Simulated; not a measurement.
InTe:

```
Te In
1.0
     0.00000    3.08000    3.08000
     3.08000    0.00000    3.08000
     3.08000    3.08000    0.00000
Te In
1 1
Cartesian
  3.0800 3.0800 3.0800
  0.0000 0.0000 0.0000
```

Program: an electronic-structure code. Alike in all runs: potentials or basis built-in PAW; no spin polarisation; cell as given; cutoff (eV) 420.

Question: Order these runs on this cell by their pressure, lowest first.
A. level HSE03; k mesh 4 × 4 × 4; smearing fermi-dirac 0.05 eV; points for each segment of the path 4; mesh quality coarse
B. level BLYP; k mesh 8 × 8 × 8; smearing fermi-dirac 0.05 eV; points for each segment of the path 14; mesh quality not flagged
C. level RPBE; k mesh 8 × 8 × 8; smearing fermi-dirac 0.05 eV; points for each segment of the path 14; mesh quality not flagged
D. level PBE; k mesh 8 × 8 × 8; smearing gaussian 0.022 eV; mesh quality not flagged

Answer: A (1.1 GPa), D (3.0 GPa), C (4.7 GPa), B (7.0 GPa).

Caveats: some runs use coarse meshes; the PAW data sets come from PBE, with cores solved anew for the run's functional, which leaves a small shift of forces and pressure (some runs); the thresholds are loose for stress (some runs).

Wall time of the runs with 2 atoms in the input: PBE single point, 0.6 s; RPBE band structure, 1.5 s; BLYP band structure, 1.6 s; HSE03 band structure, 88 s. They ran on 2 threads of AMD EPYC 9R14 (Zen 4) or Intel Xeon 6975P-C (Granite Rapids). The times give a sense of scale, and aren't a controlled comparison. The hosts were shared, and the program was a development build.
